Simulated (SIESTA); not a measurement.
# CuPt in SIESTA: the effect of strain zz

Crystal: CuPt.

```xyz
2
Lattice="1.3623 0.7865 4.0747 -1.3623 0.7865 4.0747 0.0000 -1.5730 4.0747" Properties=species:S:1:pos:R:3 pbc="T T T"
Pt    0.0000    0.0000    6.1120
Cu    0.0000    0.0000    0.0000
```

The cell comes from a database or a generator and needn't be the stable form of this composition.

The cell isn't the ideal one: cell strained along z.

Alike in all runs:

- Program: SIESTA 5.4.2
- Task: band structure
- Functional: PBEsol
- Potentials or basis: PseudoDojo 0.4 standard (PBEsol files)
- Basis: DZP (energy shift 0.003 Ry; two zetas on semicore shells)
- Grid cutoff: 800 Ry
- Energy shift: 0.003 Ry
- k mesh: 11 × 11 × 11
- Occupations: fermi-dirac, width 0.05 eV
- Spin: no spin polarisation

Task: One run gave: pressure -2.4 GPa. Which strain zz did it use?
A. 0.04
B. -0.04
C. 0
D. -0.02
E. 0.02

Result: C.

```tsv
strain zz	pressure (GPa)
-0.04	7.4
-0.02	2.1
0	-2.4
0.02	-6.3
0.04	-9.4
```

Caveats: short orbitals over semicore shells can move pressures by several GPa; the basis of atomic orbitals isn't converged, which shifts pressures, moduli and gaps.

Time and hardware: 5 timed runs behind this (PBEsol band structure; inputs of 2 atoms) took 3.7 to 4.6 min of wall time each (median 4.1 min), on one thread of Intel Xeon Platinum 8259CL (Skylake/Cascade Lake). Launch command of the longest: `siesta CuPt.fdf > CuPt.out 2>&1`. The hosts were shared with other jobs.
